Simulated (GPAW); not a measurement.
# NbB2: single point with PBE

NbB2:

```
CELL_PARAMETERS angstrom
3.08600 0.00000 0.00000
-1.54300 2.67255 0.00000
0.00000 0.00000 3.30600
ATOMIC_POSITIONS crystal
Nb 0.00000 0.00000 0.00000
B 0.66667 0.33333 0.50000
B 0.33333 0.66667 0.50000
```

| Item | Value |
| --- | --- |
| Program | GPAW 26.7.0 |
| Task | single point |
| Functional | PBE |
| Potentials or basis | GPAW PAW data sets (gpaw-data 1.2.1) |
| Cutoff | 800 eV |
| Basis | pw |
| k mesh | 10 × 10 × 8 |
| Occupations | fermi-dirac, width 0.05 eV |
| Spin | no spin polarisation |
| Maxiter | 150 |

```
Pressure               : 5.2 GPa
Band gap on the k mesh : none (metal or under the smearing width)
```

Stress tensor (GPa, compression positive):
```
5.47 0.00 0.00
0.00 5.47 0.00
0.00 0.00 4.53
```

Levels at points of the mesh, in eV from the Fermi level:
```tsv
k point	band 5	band 6	band 7	band 8	band 9	band 10	band 11	band 12	band 13	band 14
(0.00, 0.00, 0.00)	-14.34	-4.31	-4.31	-4.29	-3.16	1.31	1.31	3.18	3.18	4.38
(0.00, 0.00, 0.50)	-12.01	-8.60	-1.95	-1.95	-1.73	-1.73	-1.14	-1.14	0.65	4.35
(0.50, 0.50, 0.00)	-10.56	-9.83	-5.23	-4.46	-4.25	0.37	1.77	2.65	3.25	6.10
(0.50, 0.50, 0.50)	-11.38	-8.20	-6.26	-5.81	-3.39	2.19	3.02	3.64	5.13	5.17
```

It took 45 s on 1 thread of Arm Neoverse V1, on a shared host, peak memory 0.19 GiB.
